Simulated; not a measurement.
## SrCd under changes of volume

One of the cells (32.072 Å³/atom); the others are scaled copies at fixed shape and fractional positions:

```xyz
2
Lattice="4.0030 0.0000 0.0000 0.0000 4.0030 0.0000 0.0000 0.0000 4.0030" Properties=species:S:1:pos:R:3 pbc="T T T"
Cd    0.0000    0.0000    0.0000
Sr    2.0015    2.0015    2.0015
```

```yaml
Program: an electronic-structure code
Functional: PBE
Potentials_or_basis: built-in PAW
Cutoff: "420 eV (not typed: the program's choice for these potentials)"
k_mesh: 7 × 7 × 7
Occupations: fermi-dirac, width 0.05 eV
Spin: no spin polarisation
```

| volume (Å³/atom) | energy over the lowest point (meV/atom) | pressure (GPa) |
| --- | --- | --- |
| 30.148 | 40.75 | 3.8 |
| 30.789 | 27.17 | 3.0 |
| 31.431 | 16.67 | 2.2 |
| 32.072 | ? | ? |
| 32.713 | 3.76 | 1.0 |
| 33.355 | 0.85 | 0.5 |
| 33.996 | 0.00 | 0.0 |

Question: What does the run at 32.072 Å³/atom give?

Answer: Energy over the lowest point 8.96 meV/atom; pressure 1.6 GPa.

Worked out: A Birch-Murnaghan fit of order 3 (a polynomial in V^(-2/3)) to the other rows has its minimum at 33.96 Å³/atom with B0 = V·E''(V) = 25 GPa and B' = 4.2. It gives 8.96 meV/atom at 32.072 Å³/atom, against the run's 8.96, and -dE/dV = 1.6 GPa, against 1.6.

Energies are extrapolated to zero smearing.

Cost: 7 timed runs behind this (PBE single point; inputs of 2 atoms) took 0.83 to 1.2 s of wall time each (median 0.88 s), on 2 threads of Arm Neoverse V1. Launch command: `dft run input.yaml --threads 2 --pin off --max-ram 5120MiB --backend cpu --events-out ev --progress --plain --runs-dir out`. The hosts were shared, so the times are rough. The program was a development build.
